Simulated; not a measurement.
Runs of the program on GaAs. Symmetry: F-43m, No. 216, cubic system. Conventional cell: a = 5.654 Å, b = 5.654 Å, c = 5.654 Å, α = 90.00°, β = 90.00°, γ = 90.00°. As (site symmetry -43m) is surrounded by 4 Ga at 2.45 Å. Around Ga (site symmetry -43m) lie 4 As at 2.45 Å.

| task | level | potentials or basis | spin | cell | k mesh | cutoff (eV) | smearing | magnetic field | sphere radius (all atoms) | other functionals evaluated on the density | basis error allowed | other keys | mesh quality | gap on the mesh (eV) | pressure (GPa) | moment (μB) | largest force (eV/Å) |
| --- | --- | --- | --- | --- | --- | --- | --- | --- | --- | --- | --- | --- | --- | --- | --- | --- | --- |
| magnetic field | BLYP+D4 | all-electron LAPW, point nuclei | non-collinear, program default start, SOC | atoms moved at random | 6 × 6 × 6 | 406 | gaussian 0.1 eV | 100 T | 1.077 Å | - | 0.002 eV/atom | hamiltonian.pseudopotentials.lapw.muffin_tin_radii = 1.077 | not flagged | 0.03 | 1.1 | 0.00 | 0.80 |
| density of states | PBE+D3(BJ)+ATM | all-electron LAPW, point nuclei | off | as given | 8 × 8 × 8 | 291 | fixed | - | - | - | 0.002 eV/atom | - | not flagged | (b) | 1.0 | - | - |
| single point | r2SCAN+rVV10 | all-electron PAW datasets made for the crystal | off | volume scaled by 0.88 | 8 × 8 × 8 | 340 | fermi-dirac 0.15 eV | - | - | - | - | - | not flagged | (a) | 12.3 | - | - |
| projected density of states | LDA | all-electron LAPW, non-relativistic | collinear, random start | atoms moved at random | 8 × 8 × 8 | 326 | tetrahedron-uncorrected | - | - | - | 0.002 eV/atom | scf.occupations.width = left out; … | not flagged | 0.58 | -0.7 | 0.00 | 1.33 |
| single point | PBE-PBEsol | all-electron LAPW, inner shells corrected to Dirac's equation | off | atoms moved at random, drawn with an rms of 0.15 Å | 8 × 8 × 8 | 340 | tetrahedron | - | - | revPBE, PBEsol, LDA | 0.001 eV/atom | - | not flagged | 0.11 | 4.3 | - | 0.99 |
| single point | PBE | all-electron LAPW, scalar-relativistic | off | as given | 3 × 3 × 3 | 291 | fermi-dirac 0.04 eV | - | - | - | 0.002 eV/atom | - | coarse | 0.50 | 4.5 | - | - |
| single point | LDA | all-electron LAPW, scalar-relativistic | collinear, ferromagnetic start | volume scaled by 1.04 | 8 × 8 × 8 | 282 | cold 0.05 eV | - | - | - | 0.002 eV/atom | - | not flagged | none | -4.1 | 0.00 | - |

**Question.** Estimate the missing entries.

**Answer.** (a) 1.45; (b) 0.52.

Caveats: some runs use coarse meshes; the starting moments weren't kept (some runs); the program warned that the printed levels may be off, so bands, gaps and densities of states are rough (some runs); relativity is left out, which matters for the heavier elements (some runs); with tetrahedron occupations forces and stress needn't match the slope of the energy (some runs).

A k mesh can miss the band edges, and rows without SOC leave out spin-orbit coupling on As, Ga.

A gap of «none» marks a metal or a gap under the smearing width.

The runs don't all hold the same shells in valence.

Run times: 7 timed runs behind this (inputs of 2 atoms) took 1.7 s to 8.1 min of wall time each (median 48 s), on one thread of Arm Neoverse V1 or Intel Xeon 6975P-C (Granite Rapids). Among them: PBE single point, 1.7 s; LDA single point, 48 s; PBE-PBEsol single point, 2.3 min. Launch command of the longest: `dft run input.yaml --threads 1 --pin off --max-ram 3072MiB --backend cpu --events-out ev --progress --plain --runs-dir out`. This isn't a like-for-like benchmark. The hosts were shared, so the times are rough. The program was a development build.
